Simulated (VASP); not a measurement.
## HoN: single point with BLYP

Crystal: HoN.

```
Ho N
1.0
     0.00000    2.43500    2.43500
     2.43500    0.00000    2.43500
     2.43500    2.43500    0.00000
Ho N
1 1
Direct
  0.00000 0.00000 0.00000
  0.50000 0.50000 0.50000
```

| Quantity | Value |
| --- | --- |
| Program | VASP 6.6.1 |
| Task | single point |
| Functional | BLYP |
| Potentials or basis | VASP PAW PBE potentials, release 64 (Ho, N) |
| Cutoff | 520 eV |
| k mesh | 8 × 8 × 8 |
| Occupations | gaussian, width 0.1 eV |
| Spin | collinear spin, typed start |
| Starting moments | [4.0, 0.0] μB |

| Item | Value |
| --- | --- |
| Pressure | 7.3 GPa |
| Band gap on the k mesh | none (metal or under the smearing width) |
| Net moment | 3.98 μB per cell |
| Site moments | Ho +3.77; N +0.10 μB |
| Valence electrons inside the program's atomic spheres | Ho 18.53; N 3.68 |

Levels at points of the mesh, in eV from the Fermi level:
Spin up:
| k point | band 12 | band 13 | band 14 | band 15 | band 16 | band 17 | band 18 | band 19 |
| --- | --- | --- | --- | --- | --- | --- | --- | --- |
| (0.00, 0.00, 0.00) | -2.51 | 0.19 | 0.19 | 0.19 | 3.19 | 3.19 | 3.19 | 3.89 |
| (0.50, 0.00, 0.00) | -2.54 | -2.51 | -2.51 | -2.36 | 5.73 | 6.65 | 6.65 | 7.43 |
| (0.50, 0.50, 0.00) | -2.34 | -1.68 | -0.33 | -0.33 | 0.18 | 7.31 | 7.46 | 8.45 |
Spin down:
| k point | band 9 | band 10 | band 11 | band 12 | band 13 | band 14 |
| --- | --- | --- | --- | --- | --- | --- |
| (0.00, 0.00, 0.00) | -0.85 | 1.00 | 1.00 | 1.00 | 1.17 | 1.17 |
| (0.50, 0.00, 0.00) | -0.71 | -0.16 | -0.14 | -0.14 | 0.80 | 0.80 |
| (0.50, 0.50, 0.00) | -0.63 | -0.19 | 0.23 | 0.23 | 0.42 | 0.81 |

Wall time 3.7 min on 1 thread of Intel(R) Xeon(R) Platinum 8259CL CPU @ 2.50GHz (Skylake/Cascade Lake), on a shared host, peak memory 0.21 GiB.

Caveat: the magnetic or orbital state may not be the lowest; the PAW data sets were made with another functional, which shifts forces and pressure a little; spin-orbit coupling is left out, which moves the levels of the heavy elements; without U or exact exchange the f levels are misplaced, which can close gaps and shift moments and volumes. The state reached can hang on the start; a lower one may exist.
